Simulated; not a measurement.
## Deforming HfH2

```
Hf H
1.0
    -1.73900    1.73900    2.18050
     1.73900   -1.73900    2.18050
     1.73900    1.73900   -2.18050
Hf H
1 2
Direct
  0.00000 0.00000 0.00000
  0.75000 0.25000 0.50000
  0.25000 0.75000 0.50000
```

Atom numbers follow the list: Hf1, H2, H3.

The cell comes from COD entry 2310961, which wasn't checked; take it as a given geometry.

Spin–orbit coupling is left out, though it moves levels of the heavy atoms by tenths of an eV or more.

The calculation used DFT, LDA, all-electron LAPW, scalar-relativistic.

Numerical set-up: a Γ-centred 12×12×12 k mesh, Fermi–Dirac smearing of 0.03 eV, basis error target 0.5 meV/atom, no spin polarisation.

The unchanged cell is at -8.36 GPa.

In a metal, stresses and small energies carry noise from the k mesh.

x, y and z are the Cartesian axes of the cell as listed; fractional coordinates follow a strain, and an engineering shear is twice the off-diagonal strain component.

With equal xy, yz and zx engineering shear strains of -2 %: energy change +1 meV/atom; stress change (xx, yy, zz, yz, xz, xy) 0.01, 0.01, 0.40, 1.28, 1.28, 0.31 GPa, compression positive; change of the force on H2 (-0.083, 0.083, 0.000) eV/Å.

With equal xy, yz and zx engineering shear strains of -1 %: energy change under 1 meV/atom; stress change (xx, yy, zz, yz, xz, xy) 0.00, 0.00, 0.11, 0.55, 0.55, 0.12 GPa, compression positive; change of the force on H2 (-0.041, 0.041, 0.000) eV/Å.

Problem. With this change (equal xy, yz and zx engineering shear strains of +1 %), what becomes of the energy and stress and forces?

Solution. Energy change under 1 meV/atom; stress change (xx, yy, zz, yz, xz, xy) 0.00, 0.00, 0.10, -0.52, -0.52, -0.09 GPa, compression positive; change of the force on H2 (0.040, -0.040, 0.000) eV/Å.

With equal xy, yz and zx engineering shear strains of +2 %: energy change +1 meV/atom; stress change (xx, yy, zz, yz, xz, xy) 0.01, 0.01, 0.38, -1.09, -1.09, -0.14 GPa, compression positive; change of the force on H2 (0.077, -0.077, 0.000) eV/Å.

Cost: 5 timed runs behind this (inputs of 3 atoms) took 46 s to 1.9 min of wall time each (median 1.8 min), on one thread of Arm Neoverse V2. Launch command: `dft run input.yaml --threads 1 --pin off --max-ram 4096MiB --backend cpu --events-out ev --progress --plain --runs-dir out`. The hosts were shared, and the program was a development build.
